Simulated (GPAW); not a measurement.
Input of a GPAW 26.7.0 run:

File run.py:

```python
from ase import Atoms
from ase.filters import FrechetCellFilter
from ase.io import write
from ase.optimize import BFGS
from gpaw import GPAW, PW, setup_paths

setup_paths.insert(0, '.')

atoms = Atoms(['Ag', 'Ag'],
              cell=[[2.93, 0.0, 0.0],
                    [-1.465, 2.5374544331, 0.0],
                    [0.0, 0.0, 4.79]],
              scaled_positions=[[0.6666666667, 0.3333333333, 0.75],
                                [0.3333333333, 0.6666666667, 0.25]],
              pbc=True)

calc = GPAW(mode=PW(600),
            xc='PBEsol',
            kpts={'size': (8, 8, 4), 'gamma': True},
            occupations={'name': 'fermi-dirac', 'width': 0.05},
            nbands=31,
            convergence={'density': 1e-05, 'forces': 0.0001},
            maxiter=150,
            txt='gpaw.txt')
atoms.calc = calc
opt = BFGS(FrechetCellFilter(atoms), trajectory='relax.traj', logfile='-')
done = opt.run(fmax=0.02, steps=60)
calc.write('gs.gpw')
write('result.traj', atoms)
print('Converged:', done)
print('Cell:', atoms.cell.cellpar().round(4))
print('Volume:', round(atoms.get_volume(), 4))
print(atoms.get_scaled_positions().round(5))
```

Potentials or basis: PAW data sets generated in the run's folder for this functional, pw.

Command:

```console
$ gpaw-setup -f PBEsol Ag
$ OMP_NUM_THREADS=1 python run.py
```

**Question.** Estimate the space group after relaxing (to 0.05 Å).

**Answer.** P6_3/mmc (No. 194).

**Question.** What does it give for the relaxed cell?

**Answer.** a = 2.887 Å, b = 2.887 Å, c = 4.644 Å, α = 90.00°, β = 90.00°, γ = 120.00°.

Step by step:
| step | energy change (eV) | largest force (eV/Å) | pressure (GPa) | volume (Å³) |
| --- | --- | --- | --- | --- |
| 1 | 0.0000 | 0.0000 | -5.93 | 35.61 |
| 2 | -0.0168 | 0.0000 | -4.73 | 35.11 |
| 3 | -0.0412 | 0.0000 | 0.73 | 33.32 |
| 4 | -0.0418 | 0.0000 | 0.00 | 33.53 |
| 5 | -0.0419 | 0.0000 | -0.01 | 33.53 |
| 6 | -0.0424 | 0.0000 | -0.01 | 33.53 |

Caveat: the real-space grid changes only in steps as the cell moves.

Cost: the PBEsol cell relaxation behind this (2 atoms in its input) needed 85 s on one thread of Intel Xeon Platinum 8559C (Emerald Rapids). The host was shared with other jobs, which can slow a run.
